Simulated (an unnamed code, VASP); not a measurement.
**Al2O3 in VASP and in the unnamed code**

```xyz
5
Lattice="2.8843 0.0000 0.0000 -1.4422 2.4979 0.0000 0.0000 0.0000 9.3368" Properties=species:S:1:pos:R:3 pbc="T T T"
Al    0.0000    0.0000    7.9363
Al    0.0000    0.0000    1.4004
O     0.0000    1.6653    7.2610
O     1.4422    0.8326    0.0000
O     0.0000    1.6653    2.0757
```

Measurements of this composition are mostly on another form, of space group No. 167.

Alike in both runs: task relaxation of cell and atoms; functional LDA; k mesh 11 × 11 × 3; occupations fermi-dirac, width 0.05 eV; no spin polarisation.

```csv
,VASP,unnamed code
version,VASP 6.6.1,unnamed code
potentials or method,"VASP PAW LDA potentials, release 64 (Al, O)",unnamed-code PAW
plane-wave cutoff (eV),600,420
valence electrons in the cell,24,24
```

VASP gave:

```
gap on the k mesh at the Fermi level, each at its own relaxed structure (eV) : 4.75
relaxed volume (Å³/atom)                                                     : 10.21
relaxed cell length with the largest relative difference (Å)                 : 7.292
energy change over the relaxation (meV/atom)                                 : -22
```

Question: Estimate the unnamed code's values.

Answer: gap on the k mesh at the Fermi level, each at its own relaxed structure (eV): 5.18; relaxed volume (Å³/atom): 13.04; relaxed cell length with the largest relative difference (Å): 9.345; energy change over the relaxation (meV/atom): -15.

One of these differences is far larger than is usual between the two programs; its cause wasn't traced.

Caveats: the volume moved by over 15 % (VASP); an odd mesh through Γ misses points on the zone boundary, where band edges often lie (VASP); odd divisions of the mesh miss points on the zone boundary, where band edges often lie, so the gap on the mesh can be too wide (unnamed code); the plane-wave basis is chosen anew once the cell has moved, so the energies of steps on either side of that aren't comparable (unnamed code); the pressure holds a Pulay correction of +0.7 GPa for the finite cutoff (unnamed code); the PAW data sets come from PBE, with cores solved anew for the run's functional, which leaves a small shift of forces and pressure (unnamed code).

Cost of the runs:

|  | VASP | unnamed code |
| --- | --- | --- |
| wall time | not given | 24 s |
| run on | 1 core | 2 threads |
| processor | Intel Xeon 6975P-C (Granite Rapids) | Intel Xeon Platinum 8259CL (Skylake/Cascade Lake) |
| launch command | `mpirun -np 1 vasp_std > vasp.out` | `dft run input.yaml --threads 2 --pin off --max-ram 5632MiB --backend cpu --events-out ev --progress --plain --runs-dir out` |

Each time is that of a single run on a shared host, so it is rough. The unnamed code's time covers its whole relaxation, of 9 steps. The unnamed code was a development build. These times show the scale of the cost.
